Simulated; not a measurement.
## Two inputs for CaSiO3

Cell: a structure deposited in the COD, its atoms then relaxed with PBE in this cell.

Space group P-1 (No. 2); a = 6.6501, b = 6.6970, c = 9.2986 Å, α = 69.58°, β = 83.46°, γ = 76.23°.

| site | Wyckoff | site symmetry | x | y | z |
| --- | --- | --- | --- | --- | --- |
| Ca1 | 2i | 1 | 0.7372 | 0.7565 | 0.0003 |
| Ca3 | 2i | 1 | 0.5743 | 0.9205 | 0.3356 |
| Ca5 | 2i | 1 | 0.9117 | 0.2679 | 0.3519 |
| Si7 | 2i | 1 | 0.4570 | 0.4763 | 0.3017 |
| Si9 | 2i | 1 | 0.2287 | 0.7256 | 0.0156 |
| Si11 | 2i | 1 | 0.1065 | 0.8366 | 0.2948 |
| O13 | 2i | 1 | 0.5452 | 0.2276 | 0.4046 |
| O15 | 2i | 1 | 0.6402 | 0.6114 | 0.2637 |
| O17 | 2i | 1 | 0.3623 | 0.4918 | 0.1375 |
| O19 | 2i | 1 | 0.1125 | 0.6565 | 0.9044 |
| O21 | 2i | 1 | 0.3725 | 0.9007 | 0.9399 |
| O23 | 2i | 1 | 0.0432 | 0.8081 | 0.1358 |
| O25 | 2i | 1 | 0.9113 | 0.8811 | 0.4080 |
| O27 | 2i | 1 | 0.2332 | 0.0280 | 0.2573 |
| O29 | 2i | 1 | 0.2529 | 0.5937 | 0.3889 |

One atom of each set is listed.

Reference run. Level of theory: DFT, PBE, plane waves and PAW, scalar-relativistic, 420 eV cutoff, Γ-centred 3×3×3 k-points, Fermi–Dirac smearing 0.02 eV.

Problem. The input is changed as follows: `basis.ecutwfc`: not typed → 14.7 Ry. What happens to V_zz (10²¹ V/m²) and η?

Solution. 

| site | V_zz reference | η reference | V_zz changed | η changed |
| --- | --- | --- | --- | --- |
| Ca1 | 3.42 | 0.67 | 3.19 | 0.83 |
| Ca3 | 2.26 | 0.74 | 2.28 | 0.69 |
| Si7 | 3.20 | 0.63 | 3.28 | 0.63 |
| Si9 | -4.32 | 0.93 | -4.30 | 0.97 |
| O13 | 4.18 | 0.36 | 3.32 | 0.32 |
| O15 | 4.53 | 0.27 | 3.74 | 0.22 |
| O17 | 7.22 | 0.73 | 5.51 | 0.72 |
| O19 | 4.56 | 0.25 | 3.61 | 0.24 |
| O21 | 4.57 | 0.04 | 3.63 | 0.05 |
| O23 | 7.12 | 0.83 | 5.43 | 0.83 |
| O25 | 3.77 | 0.43 | 3.10 | 0.37 |
| O29 | 6.93 | 0.68 | 5.27 | 0.69 |

The largest change of V_zz is on O17, from 7.22 to 5.51. In per cent, |V_zz| changes by -7 to +1 on Ca, 0 to +2 on Si, -24 to -18 on O (all sites that start above 0.5). Where |V_zz| stays above 0.1, η moves most on Ca1, from 0.67 to 0.83. The table leaves out 3 of the 15 sites, with |V_zz| up to 4.31; their tensors move by 0.81 at most along any direction. The statements above cover all sites. At these positions, which the reference run relaxed to, the changed run has forces up to 1.2 eV/Å, so its atoms aren't at their own equilibrium. Its pressure is 6 GPa, against 3 GPa in the reference run. New warnings: cutoff below recommended. In the changed run the cutoff of 200 eV lies below the one recommended for these PAW files, so its values aren't converged ones.

Of two timed runs behind this (inputs of 30 atoms), the shorter needed 7.4 s of wall time and the longer 56 s, on 4 threads of Intel Xeon Platinum 8375C (Ice Lake). Launch command: `dft run input.yaml --threads 4 --pin off --max-ram 8192MiB --backend cpu --events-out ev --progress --plain --runs-dir out`. The hosts were shared with other jobs. The program was a development build.
